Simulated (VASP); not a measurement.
TaAgO3:

```
Ta Ag O
1.0
     2.76405    1.59583    4.57197
    -2.76405    1.59583    4.57197
     0.00000   -3.19165    4.57197
Ta Ag O
2 2 6
Direct
  0.00000 0.00000 0.00000
  0.50000 0.50000 0.50000
  0.24920 0.24920 0.24920
  0.74920 0.74920 0.74920
  0.81080 0.70090 0.24130
  0.24130 0.81080 0.70090
  0.70090 0.24130 0.81080
  0.74130 0.20090 0.31080
  0.20090 0.31080 0.74130
  0.31080 0.74130 0.20090
```

```yaml
Program: VASP 6.6.1
Task: relaxation of cell and atoms
Functional: r2SCAN
Potentials_or_basis: VASP PAW PBE potentials, release 64 (Ta_pv, Ag, O)
Cutoff: 600 eV
k_mesh: 6 × 6 × 6
Occupations: gaussian, width 0.03 eV
Spin: no spin polarisation
```

At the start: pressure 2.4 GPa; volume 12.10 Å³/atom.

Task: Where does the relaxation end?

Result: Over 15 steps the energy falls by 12.0 meV/atom and the volume is 12.14 Å³/atom (+0.4 %); space group R-3c (No. 167, to 0.05 Å).

The path:
```csv
step,energy change (eV),largest force (eV/Å),pressure (GPa),volume (Å³)
1,0.0000,0.8013,2.36,121.00
2,-0.0779,0.1193,-4.47,124.15
3,-0.0861,0.2557,-2.99,123.36
4,-0.1059,0.1722,2.01,120.69
5,-0.1161,0.0402,0.09,121.64
6,-0.1169,0.0357,-0.05,121.68
7,-0.1173,0.0347,-0.15,121.72
8,-0.1177,0.0404,-0.35,121.79
9,-0.1182,0.0398,-0.15,121.67
10,-0.1185,0.0388,0.05,121.54
11,-0.1184,0.0363,0.46,121.28
12,-0.1185,0.0382,0.25,121.42
13,-0.1190,0.0259,0.17,121.43
14,-0.1194,0.0132,-0.03,121.45
15,-0.1196,0.0071,0.00,121.43
```

Final structure:
```cif
data_structure
_symmetry_space_group_name_H-M 'P 1'
_symmetry_Int_Tables_number 1
_cell_length_a 5.5953
_cell_length_b 5.5953
_cell_length_c 5.5953
_cell_angle_alpha 59.138
_cell_angle_beta 59.138
_cell_angle_gamma 59.138
_cell_volume 121.43
loop_
_atom_site_label
_atom_site_type_symbol
_atom_site_fract_x
_atom_site_fract_y
_atom_site_fract_z
_atom_site_occupancy
Ta1 Ta 0.00028 0.00028 0.00028 1
Ta2 Ta 0.50028 0.50028 0.50028 1
Ag1 Ag 0.25047 0.25047 0.25047 1
Ag2 Ag 0.75047 0.75047 0.75047 1
O1 O 0.80962 0.69141 0.25042 1
O2 O 0.25042 0.80962 0.69141 1
O3 O 0.69141 0.25042 0.80962 1
O4 O 0.75042 0.19141 0.30962 1
O5 O 0.19141 0.30962 0.75042 1
O6 O 0.30962 0.75042 0.19141 1
```

Caveat: the PAW data sets were made with another functional, which shifts forces and pressure a little.

The r2SCAN cell relaxation behind this (10 atoms in its input) took 40 min on 4 MPI ranks of Intel Xeon Platinum 8259CL (Skylake/Cascade Lake). Launch command: `mpirun -np 4 vasp_std > vasp.out`. The host was shared with other jobs, which can slow a run.
